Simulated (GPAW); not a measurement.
Runs of GPAW 26.7.0 on MgO2. The structure is cubic, space group Pa-3 (No. 205). The conventional cell has a = 4.829 Å, b = 4.829 Å, c = 4.829 Å, α = 90.00°, β = 90.00°, γ = 90.00°. Mg (site symmetry -3) has 6 O at 2.07 Å as nearest neighbours. O (site symmetry 3) is surrounded by 1 O at 1.50 Å. The cell is a database's computed one.

| task | level | potentials or basis | cell | optimizer | fmax | max steps | target pressure | convergence | gap on the mesh (eV) | pressure (GPa) | largest force (eV/Å) |
| --- | --- | --- | --- | --- | --- | --- | --- | --- | --- | --- | --- |
| relaxation of cell and atoms | PBEsol | PAW data sets generated in the run's folder for this functional, pw | relaxed to 5 GPa | BFGS | 0.02 eV/Å | 60 | 5 GPa | density=1e-05 forces=0.0001 | 4.09 | 5.1 | 0.01 |
| relaxation of cell and atoms | PBEsol | PAW data sets generated in the run's folder for this functional, pw | relaxed to 20 GPa | BFGS | 0.02 eV/Å | 60 | 20 GPa | density=1e-05 forces=0.0001 | 4.37 | 20.1 | 0.01 |
| relaxation of cell and atoms | PBEsol | PAW data sets generated in the run's folder for this functional, pw | relaxed to 2 GPa | BFGS | 0.02 eV/Å | 60 | 2 GPa | density=1e-05 forces=0.0001 | 4.00 | 1.7 | 0.02 |
| band structure | SCAN | GPAW PAW data sets (gpaw-data 1.2.1), pw | as given | - | - | - | - | - | (b) | -0.2 | (a) |

Alike in all rows: no spin polarisation; k mesh 4 × 4 × 4; cutoff (eV) 800; smearing fermi-dirac 0.05 eV.

Q: Fill in the values left out.

A: (a) 0.13; (b) 4.67.

Caveats: the real-space grid changes only in steps as the cell moves (some runs); the PAW data sets were made with another functional, which shifts forces and pressure a little (some runs).

A k mesh can miss the band edges.

Runs at the PBE level aren't shown here.

Wall-clock times with 12 atoms in the input: SCAN band structure, 9 min on one thread of Intel Xeon 6975P-C (Granite Rapids); PBEsol cell relaxation (3 runs), 6.5 to 10 min each on one thread of Arm Neoverse V2. The times give a sense of scale, and aren't a controlled comparison. The hosts were shared, so the times are rough.
